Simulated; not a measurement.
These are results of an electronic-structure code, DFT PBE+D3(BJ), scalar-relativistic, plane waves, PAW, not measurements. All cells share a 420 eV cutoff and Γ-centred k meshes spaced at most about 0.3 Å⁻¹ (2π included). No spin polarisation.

Temperature and zero-point effects are left out.

Question: Which of these relaxed structures of PbI2 is the lowest in energy?
A.

```
Pb I
1.0
     2.27816    1.31530   14.01081
    -2.27816    1.31530   14.01081
     0.00000   -2.63059   14.01081
Pb I
2 4
Direct
  0.00000 0.00000 0.00000
  0.50000 0.50000 0.50000
  0.12168 0.12168 0.12168
  0.87832 0.87832 0.87832
  0.28833 0.28833 0.28833
  0.71167 0.71167 0.71167
```

B.

```
Pb I
1.0
    -3.11588    3.11588    4.15071
     3.11588   -3.11588    4.15071
     3.11588    3.11588   -4.15071
Pb I
1 2
Direct
  0.00000 0.00000 0.00000
  0.50000 0.00000 0.50000
  0.00000 0.50000 0.50000
```

Answer: A. The other, B, lies 0.40 eV/atom higher. Forms: A R-3m; B I4/mmm. Counting I atoms around Pb (those within 1.25 times the shortest such distance or 1.15 times the sum of covalent radii): A has Pb 6; B has Pb 4. Origin: A, reached from a cell as deposited in COD; B, invented.

These runs have no spin–orbit coupling, which can matter for I and Pb. Cells relaxed within their symmetry can be saddle points. Some candidate types were left out of the draw beforehand, so a known form may be missing.
